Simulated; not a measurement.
## NaTiO2: convergence with ecutrho ratio

The system is NaTiO2.

```
Ti Na O
1.0
     1.50659    0.86983    5.39905
    -1.50659    0.86983    5.39905
     0.00000   -1.73966    5.39905
Ti Na O
1 1 2
Direct
  0.50000 0.50000 0.50000
  0.00000 0.00000 0.00000
  0.23620 0.23620 0.23620
  0.76380 0.76380 0.76380
```

The cell comes from a database or a generator and needn't be the stable form of this composition.

* Program: an electronic-structure code
* Task: convergence study
* Functional: PBE
* Potentials or basis: PseudoDojo stringent (PBE files)
* Cutoff: 1252 eV
* Density cutoff: 5007 eV
* k mesh: 9 × 9 × 9
* Occupations: cold, width 0.05 eV
* Spin: no spin polarisation
* Hubbard terms: Ti d U = 2 eV

These are the settings of the first run; the series varies ecutrho ratio, with any setting tied to it.

Hardware: 2 threads of Arm Neoverse V1, with other jobs on the host.

| ecutrho ratio | energy less the tightest run, at zero smearing (meV/atom) | SCF cycles | CPU time (s) | peak memory (GiB) |
| --- | --- | --- | --- | --- |
| 4 | 0.00 | 8 | 16 | 0.76 |
| 5 | 0.00 | 8 | 16 | 0.79 |
| 6 | 0.00 | 8 | 16 | 0.83 |
| 8 | 0.00 | 8 | 17 | 0.9 |
| 10 | 0.00 | 8 | 18 | 1 |
| 12 | 0.00 | 8 | 19 | 1.1 |

Against the tightest run, the energy stays within 1 meV/atom from 4 on. The tightest run that finished is the yardstick and may itself not be fully converged.

Caveat, for the tightest run too: an odd number of electrons without spin polarisation forces a metal; a magnetic or distorted state may lie lower; U without spin polarisation on a metal has little footing.
